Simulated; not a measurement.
Al under strain

Method: DFT PBE, scalar-relativistic, plane waves, PAW. Settings: 420 eV cutoff, 18×18×14 k-mesh, Gaussian smearing of 0.10 eV, no spin polarisation.

The relaxed crystal:

```
Al
1.0
     2.02081    2.02081    0.00000
    -2.02081    2.02081    0.00000
     0.00000    0.00000    4.04162
Al
2
Cartesian
  0.0000 0.0000 0.0000
  0.0000 2.0208 2.0208
```

Deformation: c alone is stretched, the rest of the cell is held and the atoms relax, all within the symmetry that the strain leaves. Energies are extrapolated to zero smearing. Stress is positive in compression, on the Cartesian axes of the cell above. On this cell's mesh the reference holds a stress of up to 0.17 GPa.

```csv
strain (%),ΔE (meV/atom),a (Å),b (Å),c (Å),σxx (GPa),σyy (GPa),σzz (GPa)
-4.5,13.3,2.858,2.858,3.860,3.57,3.57,5.25
-3.0,?,2.858,2.858,3.920,?,?,?
-1.5,1.7,2.858,2.858,3.981,0.73,0.73,2.02
+0.0,0.0,2.858,2.858,4.042,-0.17,-0.17,0.04
+1.5,1.5,2.858,2.858,4.102,-0.91,-0.91,-1.83
+3.0,5.6,2.858,2.858,4.163,-1.56,-1.56,-3.41
+4.5,?,2.858,2.858,4.223,?,?,?
```

Problem. Fill in the row at -3.0 %.

Solution. ΔE 6.3 meV/atom; σxx 1.98 GPa; σyy 1.98 GPa; σzz 3.81 GPa.

Problem. Fill in the row at +4.5 %.

Solution. ΔE 11.5 meV/atom; σxx -2.48 GPa; σyy -2.48 GPa; σzz -4.03 GPa.

Cost: 7 runs of about 0.82 core-minutes in all, on Arm Neoverse V1 (shared hosts).